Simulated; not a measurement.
CuPt under changes of volume

One of the cells (13.644 Å³/atom); the others are scaled copies at fixed shape and fractional positions:

```xyz
2
Lattice="1.3623 0.7865 4.2445 -1.3623 0.7865 4.2445 0.0000 -1.5730 4.2445" Properties=species:S:1:pos:R:3 pbc="T T T"
Pt    0.0000    0.0000    6.3667
Cu    0.0000    0.0000    0.0000
```

The cell comes from a database or a generator and needn't be the stable form of this composition.

- Program: an electronic-structure code
- Functional: HSE06
- Potentials or basis: built-in PAW
- Cutoff: 420 eV (not typed: the program's choice for these potentials)
- k mesh: 8 × 8 × 8
- Occupations: fermi-dirac, width 0.05 eV
- Spin: no spin polarisation

```tsv
volume (Å³/atom)	energy over the lowest point (meV/atom)	pressure (GPa)
12.825	43.76	16.7
13.098	20.31	11.0
13.371	6.10	5.9
13.644	0.00	1.4
13.916	1.14	-2.6
14.189	?	?
14.462	21.51	-9.0
```

Q: What does the run at 14.189 Å³/atom give?

A: Energy over the lowest point 8.57 meV/atom; pressure -6.0 GPa.

Worked out: A Birch-Murnaghan fit of order 3 (a polynomial in V^(-2/3)) to the other rows has its minimum at 13.73 Å³/atom with B0 = V·E''(V) = 203 GPa and B' = 5.4 at fixed shape and positions, which overstates the stiffness. It gives 8.53 meV/atom at 14.189 Å³/atom, against the run's 8.57, and -dE/dV = -6.1 GPa, against -6.0.

Energies are extrapolated to zero smearing.

Caveats: the PAW data sets come from PBE, with cores solved anew for the run's functional, which leaves a small shift of forces and pressure; the thresholds are loose for stress.

Run times: 7 timed runs behind this (HSE06 single point; inputs of 2 atoms) took 34 to 58 s of wall time each (median 52 s), on one NVIDIA H100 GPU, with 2 threads of AMD EPYC 7R13 (Zen 3). The hosts were shared, and the program was a development build.
